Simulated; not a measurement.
Structures of FeBiO3: which is lowest?

Plane-wave DFT with scalar-relativistic PAW potentials, cutoff 420 eV, Γ-centred meshes chosen by cell and gap, Gaussian smearing with energies taken to zero width. Every cell was relaxed (cell and atoms) in a run of its own, within the symmetry of its start. Functional: PBE+D3(BJ).

Relaxed structures (starts from databases or built by putting these elements on another compound's sites):
A. Pm-3m, 5 atoms in the computed cell, a = 3.833 Å; sites (symmetry × multiplicity) Fe m-3m × 1, Bi m-3m × 1, O 4/mm.m × 3; start: database
B. P4mm, 10 atoms in the computed cell, a = 3.711 Å, c = 4.803 Å; sites (symmetry × multiplicity) Fe 4mm × 1, Bi 4mm × 1, O 2mm. × 2 + 4mm × 1; start: database

**Question.** Rank them by energy. Could pressure change the order?

**Answer.**
| structure | group | E − E(lowest) (meV/atom) | V (Å³/atom) | gap on mesh (eV) |
| --- | --- | --- | --- | --- |
| B | P4mm | 0.0 | 13.23 | 0.61 |
| A | Pm-3m | 138 | 11.26 | 0.00 |

B is lowest, 138 meV/atom under A. A is denser by 1.96 Å³/atom, so pressure favours it: ΔE/ΔV, with ΔE in eV and 1 eV/Å³ = 160.2 GPa, gives about 11 GPa for equal enthalpy if both cells were rigid, a rough figure since the two compress differently. Other structures may lie lower than all of these, and vibrations aren't counted.

Spin-orbit coupling is left out, which matters for the bands of heavy elements. An atom lies near a switch of its D3 coefficient C6 between reference coordination numbers, so the dispersion energy changes steeply there and can make or shift the minimum. For Tl, Pb and Bi spin-orbit coupling shifts energies too. Magnetic cells started from one order each; another order can shift an energy by tens of meV per atom.

Of two timed runs behind this (PBE+D3(BJ) cell relaxation; inputs of 5 to 10 atoms), the shorter took 4 min of wall time and the longer 7.9 min, on 1 to 2 threads of AMD EPYC 7R43 (Zen 3) or Arm Neoverse V2. Launch command of the longer: `dft run input.yaml --threads 2 --pin off --max-ram 5120MiB --backend cpu --events-out ev --progress --plain --runs-dir out`. The hosts were shared, so the times are rough. The program was a development build.
